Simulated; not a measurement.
**ZrHg under strain**

These are results of DFT PBEsol, scalar-relativistic, plane waves, PAW, not measurements. (420 eV cutoff, 14×14×10 k-mesh, Gaussian smearing of 0.10 eV, no spin polarisation)

The relaxed crystal:

```xyz
2
Lattice="3.1027 0.0000 0.0000 0.0000 3.1027 0.0000 0.0000 0.0000 4.2530" Properties=species:S:1:pos:R:3 pbc="T T T"
Zr    1.5514    1.5514    2.1265
Hg    0.0000    0.0000    0.0000
```

Deformation: c alone is stretched, the rest of the cell is held and the atoms relax, all within the symmetry that the strain leaves. Energies are extrapolated to zero smearing. Stress is positive in compression, on the Cartesian axes of the cell above.

Spin–orbit coupling is left out, which can shift energies with elements as heavy as these.

| strain (%) | ΔE (meV/atom) | a (Å) | b (Å) | c (Å) | σxx (GPa) | σyy (GPa) | σzz (GPa) |
| --- | --- | --- | --- | --- | --- | --- | --- |
| -4.5 | 24.4 | 3.103 | 3.103 | 4.062 | 5.62 | 5.62 | 8.57 |
| -3.0 | 10.9 | 3.103 | 3.103 | 4.125 | 3.45 | 3.45 | 5.62 |
| -1.5 | 2.7 | 3.103 | 3.103 | 4.189 | 1.59 | 1.59 | 2.76 |
| +0.0 | 0.0 | 3.103 | 3.103 | 4.253 | 0.00 | 0.00 | 0.00 |
| +1.5 | 2.4 | 3.103 | 3.103 | 4.317 | -1.40 | -1.40 | -2.57 |
| +3.0 | 9.6 | 3.103 | 3.103 | 4.381 | -2.66 | -2.66 | -4.93 |
| +4.5 | 21.1 | 3.103 | 3.103 | 4.444 | -3.77 | -3.77 | -7.09 |

Cost: 7 of the runs behind this (PBEsol single point; inputs of 2 atoms) took 9.1 to 12 s of wall time each (median 9.7 s), on one thread (processor not recorded). The program was a development build.
